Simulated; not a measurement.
# B on an Al site in AlN

These are results of DFT PBE, scalar-relativistic, plane waves, PAW, not measurements. Run with 420 eV cutoff, 2×2×2 k-mesh, shifted by half a step, Gaussian smearing of 0.01 eV, collinear spin in charge +1, -1 alone.

Host crystal, relaxed:

```xyz
4
Lattice="3.1302 0.0000 0.0000 -1.5651 2.7108 0.0000 0.0000 0.0000 5.0180" Properties=species:S:1:pos:R:3 pbc="T T T"
Al    1.5651    0.9036    2.5052
Al    0.0000    1.8072    5.0142
N     1.5651    0.9036    4.4197
N     0.0000    1.8072    1.9107
```

Supercell of 48 atoms, rows in host cell vectors: -2 0 1; 0 -2 1; 2 2 1. Atoms relax at the host's cell, keeping the symmetry that the supercell leaves at the site. The cell is small, so energies carry finite-size errors of tenths of an eV. The host's Kohn–Sham gap is 4.03 eV.

Starting moments were lost in some runs.

Defect: B on an Al site, charge -1.

Command:

```bash
dft run input.yaml --threads 4 --pin off --max-ram 10240MiB --backend cpu --events-out ev --progress --plain --runs-dir out
```

The input:

```yaml
crystal:
  lattice:
    - [-6.2604168393, 0.0, 5.0180433211]
    - [3.1302084196, -5.4216800211, 5.0180433211]
    - [3.1302084196, 5.4216800211, 5.0180433211]
  atoms:
    - { symbol: B, position: [0.5022190629, 0.6688857296, 0.3355523963], spin: 0.2 }
    - { symbol: Al, position: [0.8331160915, 0.9997827582, 0.6664494248] }
    - { symbol: Al, position: [0.6615926685, 0.3377639248, 0.4982270673] }
    - { symbol: Al, position: [0.1710972581, 0.8315604006, 0.4949260019] }
    - { symbol: Al, position: [0.9982275396, 0.1680131765, 0.3330594344] }
    - { symbol: Al, position: [0.3381588267, 0.5022818061, 0.6625510975] }
    - { symbol: Al, position: [0.6648937339, 0.8282593352, 1.0044305914] }
    - { symbol: Al, position: [0.4997261011, 0.1648942063, 0.8346798432] }
    - { symbol: Al, position: [0.8292177642, 0.5048254934, 0.1689484728] }
    - { symbol: Al, position: [1.0013465099, 0.6663927678, 0.8315608729] }
    - { symbol: Al, position: [0.3356151394, 0.9958844309, 0.17149216] }
    - { symbol: Al, position: [0.1652015962, 0.3318682629, 0.9985349295] }
    - { symbol: Al, position: [0.8283079802, 0.6644269278, 0.4958531007] }
    - { symbol: Al, position: [0.1672810412, 0.9984405262, 0.8332336287] }
    - { symbol: Al, position: [0.9999002954, 0.3339477079, 0.6651071929] }
    - { symbol: Al, position: [0.4977602611, 0.829186434, 0.6616413135] }
    - { symbol: Al, position: [0.3326165545, 0.1671125225, 0.5004951725] }
    - { symbol: Al, position: [0.6671618392, 0.4992832211, 0.8337791892] }
    - { symbol: Al, position: [1.0004458558, 0.8338285059, 0.1659498878] }
    - { symbol: Al, position: [0.8317738595, 0.1665669621, 1.0006143745] }
    - { symbol: Al, position: [0.1731282913, 0.5023515647, 0.3312958302] }
    - { symbol: Al, position: [0.3356848981, 0.6646291635, 1.0064616246] }
    - { symbol: Al, position: [0.6625197673, 0.9949746468, 0.3310935944] }
    - { symbol: Al, position: [0.4979624968, 0.3397949579, 0.1690182314] }
    - { symbol: "N", position: [0.6134691436, 0.7801358102, 0.4468024769], spin: 0.2 }
    - { symbol: "N", position: [0.9604698405, 0.1271365071, 0.7938031738] }
    - { symbol: "N", position: [0.7926159911, 0.4594994844, 0.6266585925] }
    - { symbol: "N", position: [0.2928328177, 0.9599919258, 0.6259493244] }
    - { symbol: "N", position: [0.1275158182, 0.2962017124, 0.4592708796] }
    - { symbol: "N", position: [0.4609083169, 0.6275870747, 0.7968544931] }
    - { symbol: "N", position: [0.7933252591, 0.9592826578, 0.1261661511] }
    - { symbol: "N", position: [0.6259375463, 0.2941824849, 0.9628683791] }
    - { symbol: "N", position: [0.9635211598, 0.6275749836, 0.2942537414] }
    - { symbol: "N", position: [0.1295350458, 0.792604213, 0.9608491515] }
    - { symbol: "N", position: [0.4609204081, 0.1301878264, 0.2942416502] }
    - { symbol: "N", position: [0.2910888992, 0.4577555659, 0.1244222326] }
    - { symbol: "N", position: [0.6125828441, 0.4852172884, 0.2984250188], spin: 0.2 }
    - { symbol: "N", position: [0.960389605, 0.7921812496, 0.6224963046] }
    - { symbol: "N", position: [0.7891629713, 0.1270562717, 0.4588479163] }
    - { symbol: "N", position: [0.3185506217, 0.6317583521, 0.4459161774], spin: 0.2 }
    - { symbol: "N", position: [0.1263134878, 0.9621352407, 0.2931455705] }
    - { symbol: "N", position: [0.4598122371, 0.2929801545, 0.6288019074] }
    - { symbol: "N", position: [0.7954685741, 0.6264789038, 0.9596468211] }
    - { symbol: "N", position: [0.625514583, 0.9558296379, 0.7937229383] }
    - { symbol: "N", position: [0.9559618245, 0.2962153557, 0.1278405314] }
    - { symbol: "N", position: [0.1295486891, 0.4611738648, 0.7892951578] }
    - { symbol: "N", position: [0.4650916854, 0.7792495108, 0.1518839551], spin: 0.2 }
    - { symbol: "N", position: [0.2945071981, 0.1226284912, 0.9628820224] }
  host:
    lattice:
      - [3.1302084196, 0.0, 0.0]
      - [-1.5651042098, 2.7108400105, 0.0]
      - [0.0, 0.0, 5.0180433211]
    atoms:
      - { symbol: Al, position: [0.6666666667, 0.3333333333, 0.4992342259] }
      - { symbol: Al, position: [0.3333333333, 0.6666666667, 0.9992342259] }
      - { symbol: "N", position: [0.6666666667, 0.3333333333, 0.8807657741] }
      - { symbol: "N", position: [0.3333333333, 0.6666666667, 0.3807657741] }
total_charge: -1
basis:
  ecutwfc: 420
  xc_grid: 2
kpoints:
  mp_grid: { grid: [2, 2, 2], shift: [0.5, 0.5, 0.5] }
hamiltonian:
  xc: pbe
scf:
  occupations: { method: gaussian, width: 0.01 }
output:
  forces: true
  stress: false
  eigenvalues: true
  populations: true
  charged_corrections:
    defect_position: [0.49974474, 0.66641141, 0.33307808]
    epsilon: [[8.2951, 0.0, 0.0], [0.0, 8.2951, 0.0], [0.0, 0.0, 9.8367]]
  write_density: true
  write_potential: true
  elf: true
  volumetric_format: npy
magnetization:
  spin_polarized: true
relax:
  adjacent_minimum: "off"
  f_tol: 0.025
  max_steps: 45
```

From the output:

```
Warning: RAYON_NUM_THREADS=4 ignored (pool sized by the plan → 4); use --threads N
Crystal: 48 atoms, lattice volume = 510.967 Å³
Basis set: ecut = 420 eV, 9983 PW (Γ), exchange–correlation on 108×108×108 points (8 copies of the dense FFT grid, shifted against one another)
Bands: 145, of which v1, the nominal top of the filled ones, is band 97 counted from 1 (96 counted from 0)
Symmetry: 3 space group operations
Space group: R3 (ITA 146), of the structure as read, at distance tolerance 8.0e-5 Å
k-points: 2 of 8 (time reversal used)
relax step   1: F+E_penalty+E_count = -21786.56502268 eV  Δ(F+E_penalty+E_count) = +0.000e0 eV  max|allowed force component| = 2.455e-1 eV/Å  Δτ_max = 0.0000 Å
relax step   2: F+E_penalty+E_count = -21786.58639725 eV  Δ(F+E_penalty+E_count) = -2.137e-2 eV  max|allowed force component| = 1.131e-1 eV/Å  Δτ_max = 0.0074 Å
relax step   3: F+E_penalty+E_count = -21786.59182086 eV  Δ(F+E_penalty+E_count) = -5.424e-3 eV  max|allowed force component| = 1.596e-2 eV/Å  Δτ_max = 0.0055 Å
relax step   4: F+E_penalty+E_count = -21786.59182113 eV  Δ(F+E_penalty+E_count) = -2.670e-7 eV  max|allowed force component| = 1.594e-2 eV/Å  Δτ_max = 0.0000 Å
SCF converged after 2 iterations
Free energy (F): -21786.591821 eV
E sigma→0 (E₀):  -21786.591821 eV
Fermi energy:    11.748568 eV
```

The relaxation gained 0.03 eV in 4 steps. Time: 47 s on 4 threads of AMD EPYC 7B13 (Zen 3), with other jobs on the host, peak memory 1.7 GiB.